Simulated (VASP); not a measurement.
# ScBi: equation of state with PBE

ScBi:

```
CELL_PARAMETERS angstrom
0.00000 3.01210 3.01210
3.01210 0.00000 3.01210
3.01210 3.01210 0.00000
ATOMIC_POSITIONS crystal
Bi 0.00000 0.00000 0.00000
Sc 0.50000 0.50000 0.50000
```

The cell comes from a database or a generator and needn't be the stable form of this composition.

```yaml
Program: VASP 6.6.1
Task: equation of state
Functional: PBE
Potentials_or_basis: VASP PAW PBE potentials, release 64 (Bi_d, Sc_sv)
Cutoff: 520 eV
k_mesh: 8 × 8 × 8
Occupations: fermi-dirac, width 0.05 eV
Spin: no spin polarisation
```

```
Equilibrium volume                      : 27.47 Å³/atom
Bulk modulus                            : 58 GPa
Pressure derivative of the bulk modulus : 4.2
```

Energy against volume, from the lowest point:
| volume (Å³/atom) | energy (meV/atom) |
| --- | --- |
| 25.688 | 23.46 |
| 26.235 | 10.81 |
| 26.781 | 3.17 |
| 27.328 | 0.00 |
| 27.875 | 0.92 |
| 28.421 | 5.49 |
| 28.968 | 13.34 |

All runs of the series together: 2.9 min on 1 thread of Intel(R) Xeon(R) Platinum 8488C (Sapphire Rapids) (shared host).
